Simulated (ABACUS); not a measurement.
## GaAgS2 under changes of volume

One of the cells (21.489 Å³/atom); the others are scaled copies at fixed shape and fractional positions:

```xyz
8
Lattice="4.0664 -4.0671 0.0000 4.0664 4.0671 0.0000 -4.0592 0.0000 5.1972" Properties=species:S:1:pos:R:3 pbc="T T T"
Ag    1.9734    3.0669    2.6300
Ag    4.0030   -3.0669    0.0314
Ga    1.9626   -1.0146    2.6312
Ga    3.9923    1.0146    0.0326
S     5.8726    1.1819    1.3245
S     0.0916   -0.8669    3.9387
S     3.8430   -1.1819    3.9232
S     2.1212    0.8669    1.3400
```

The cell comes from a database or a generator and needn't be the stable form of this composition.

- Program: ABACUS 3.10.1
- Functional: PBE
- Potentials or basis: PseudoDojo NC SR 0.4.1 PBE standard
- Cutoff: 1361 eV
- Density cutoff: 5442 eV
- Basis: TZDP LCAO (the cutoffs set its grid)
- k mesh: 5 × 5 × 5
- Occupations: fermi-dirac, width 0.05 eV
- Spin: no spin polarisation

```csv
volume (Å³/atom),energy over the lowest point (meV/atom),pressure (GPa),gap on the mesh (eV),largest force (eV/Å)
20.199,47.38,7.9,1.38,0.452
20.629,28.90,5.9,1.30,0.378
21.059,?,?,?,?
21.489,6.40,2.6,1.14,0.243
21.919,1.40,1.2,1.06,0.182
22.348,0.00,-0.1,0.99,0.125
22.778,1.81,-1.2,0.92,0.073
```

Problem. What does the run at 21.059 Å³/atom give?

Solution. Energy over the lowest point 15.41 meV/atom; pressure 4.2 GPa; gap on the mesh 1.22 eV; largest force 0.308 eV/Å.

Worked out: A Birch-Murnaghan fit of order 3 (a polynomial in V^(-2/3)) to the other rows has its minimum at 22.31 Å³/atom with B0 = V·E''(V) = 63 GPa and B' = 4.6 at fixed shape and positions, which overstates the stiffness. It gives 15.41 meV/atom at 21.059 Å³/atom, against the run's 15.41, and -dE/dV = 4.2 GPa, against 4.2. A straight line through the other rows of the gap, of slope -3.85 eV per unit of ln V (its deformation potential), gives 1.22 eV, against the run's 1.22.

Energies are extrapolated to zero smearing.

Caveats: the atomic orbitals were generated for these runs and aren't a published set; the basis of atomic orbitals isn't converged, which shifts pressures, moduli and gaps.

Spin-orbit coupling on Ag, Ga is left out.

Run times: 7 timed runs behind this (PBE equation of state; inputs of 8 atoms) took 40 to 43 s of wall time each (median 41 s), on 4 MPI ranks of Intel Xeon Platinum 8488C (Sapphire Rapids). Launch command: `OMP_NUM_THREADS=1 mpirun -np 4 abacus > log`. The hosts were shared, so the times are rough.
